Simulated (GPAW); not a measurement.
Set up this calculation in GPAW 26.7.0, as an ASE script.

- Task: relaxation of the atoms
- Functional: PBE
- Potentials or basis: GPAW PAW data sets (gpaw-data 1.2.1)
- Cutoff: 800 eV
- Basis: pw
- k mesh: 10 × 10 × 10
- Occupations: fermi-dirac, width 0.05 eV
- Spin: no spin polarisation
- Maxiter: 150
- Optimizer: BFGS
- Fmax: 0.02 eV/Å
- Max steps: 60
- Convergence: density=1e-05 forces=0.0001

The structure of WC lies in WC.xyz:

```xyz
2
Lattice="0.0000000000 2.1926840000 2.1926840000 2.1707571600 0.0000000000 2.1926840000 2.1707571600 2.1926840000 0.0000000000" Properties=species:S:1:pos:R:3 pbc="T T T"
W      0.0000000000      0.0000000000      0.0000000000
C      2.1707571600      2.1926840000      2.1926840000
```

Measurements of this composition are mostly on another form, of space group No. 187.

The cell isn't the ideal one: strain = -0.01.

One way to write it, as run:

run.py

```python
from ase.io import read, write
from ase.optimize import BFGS
from gpaw import GPAW, PW

atoms = read('WC.xyz')

calc = GPAW(mode=PW(800),
            xc='PBE',
            kpts={'size': (10, 10, 10), 'gamma': True},
            occupations={'name': 'fermi-dirac', 'width': 0.05},
            nbands=19,
            convergence={'density': 1e-05, 'forces': 0.0001},
            maxiter=150,
            txt='gpaw.txt')
atoms.calc = calc
opt = BFGS(atoms, trajectory='relax.traj', logfile='-')
done = opt.run(fmax=0.02, steps=60)
calc.write('gs.gpw')
write('result.traj', atoms)
print('Converged:', done)
print('Cell:', atoms.cell.cellpar().round(4))
print('Volume:', round(atoms.get_volume(), 4))
print(atoms.get_scaled_positions().round(5))
```

Potentials or basis: GPAW PAW data sets (gpaw-data 1.2.1), pw.

Command:

```console
$ OMP_NUM_THREADS=1 python run.py
```

It gave:

| Item | Value |
| --- | --- |
| Band gap on the k mesh | none (metal or under the smearing width) |

Caveat: the density grid can change from cell to cell, which puts small steps into energies and stress; the relaxation stopped at its first step, so nothing moved; the real-space grid changes only in steps as the cell moves.

It took 40 s on 1 thread of Arm Neoverse V2 (shared host), peak memory 0.19 GiB.
